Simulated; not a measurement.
Lattice energy of solid CH2O3

The calculation used DFT PBE+D3(BJ), scalar-relativistic, plane waves, PAW.

Settings: cutoff 420 eV, Γ-centred mesh 6×6×4 on the computed 12-atom cell, Gaussian smearing of 0.02 eV; no spin polarisation.

The relaxed primitive cell holds 2 CH2O3 (symmetry kept; residual pressure 0.00 GPa). Each molecule is also computed alone in a box with 9 Å or more between images, first as cut from the crystal, then relaxed.

```cif
data_structure
_symmetry_space_group_name_H-M 'Cmcm'
_symmetry_Int_Tables_number 63
_cell_length_a 6.0546
_cell_length_b 6.3966
_cell_length_c 6.5643
_cell_angle_alpha 90.000
_cell_angle_beta 90.000
_cell_angle_gamma 90.000
_cell_volume 254.23
loop_
_atom_site_label
_atom_site_type_symbol
_atom_site_symmetry_multiplicity
_atom_site_Wyckoff_symbol
_atom_site_fract_x
_atom_site_fract_y
_atom_site_fract_z
_atom_site_occupancy
H1 H 8 f 0.50000 0.17385 0.54150 1
C1 C 4 c 0.50000 0.15349 0.25000 1
O1 O 4 c 0.50000 0.95664 0.25000 1
O2 O 8 f 0.50000 0.26681 0.41593 1
```

Problem. What is the lattice energy?

Solution. -0.993 eV (-95.8 kJ/mol) a molecule against the relaxed free molecules, without zero-point or thermal terms. Free molecules keep the site symmetry that they have in the crystal, and one conformer stands for all of a formula. The molecules are strained by 0.252 eV each in the crystal, which takes 63.6 Å³ a molecule. The gap on the mesh is 5.92 eV in the crystal and 5.93 eV between the free molecule's highest filled and lowest empty level.

Cost: 3 runs of about 3.4 core-minutes in all, on Arm Neoverse V1 (shared hosts).